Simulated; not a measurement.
Write the native input for the program that does the following.

```
Task                : single point
Functional          : PBE
Potentials or basis : built-in PAW
Cutoff              : 420 eV (not typed: the program's choice for these potentials)
k mesh              : 10 × 10 × 9
Occupations         : fermi-dirac, width 0.05 eV
Spin                : no spin polarisation
```

Crystal: BeB2.

```
B Be
1.0
     2.92969    0.00000    0.00000
    -1.46485    2.53719    0.00000
     0.00000    0.00000    2.87733
B Be
2 1
Direct
  0.66667 0.33333 0.50000
  0.33333 0.66667 0.50000
  0.00000 0.00000 0.00000
```

The cell comes from a database or a generator and needn't be the stable form of this composition.

The input as run:

input.yaml

```yaml
crystal:
  lattice:
    - [2.9296904481, 0.0, 0.0]
    - [-1.464845224, 2.5371863533, 0.0]
    - [0.0, 0.0, 2.877335]
  atoms:
    - { symbol: B, position: [0.6666666667, 0.3333333333, 0.5] }
    - { symbol: B, position: [0.3333333333, 0.6666666667, 0.5] }
    - { symbol: Be, position: [0.0, 0.0, 0.0] }
hamiltonian:
  xc: pbe
  pseudopotentials: { kind: paw }
kpoints:
  mp_grid: { grid: [10, 10, 9] }
scf:
  occupations: { method: fermi_dirac, width: 0.05 }
output:
  forces: true
  stress: true
  eigenvalues: true
```

Potentials or basis: built-in PAW.

Run with:

```sh
$ dft run input.yaml --threads 2 --pin off --max-ram 5120MiB --backend cpu --events-out ev --progress --plain --runs-dir out
```

Results of the run:

The pressure is -0.2 GPa and the band gap on the k mesh is none (metal or under the smearing width).

Wall time 0.5 s on 2 threads of Arm Neoverse V2 (shared host), peak memory 0.26 GiB.
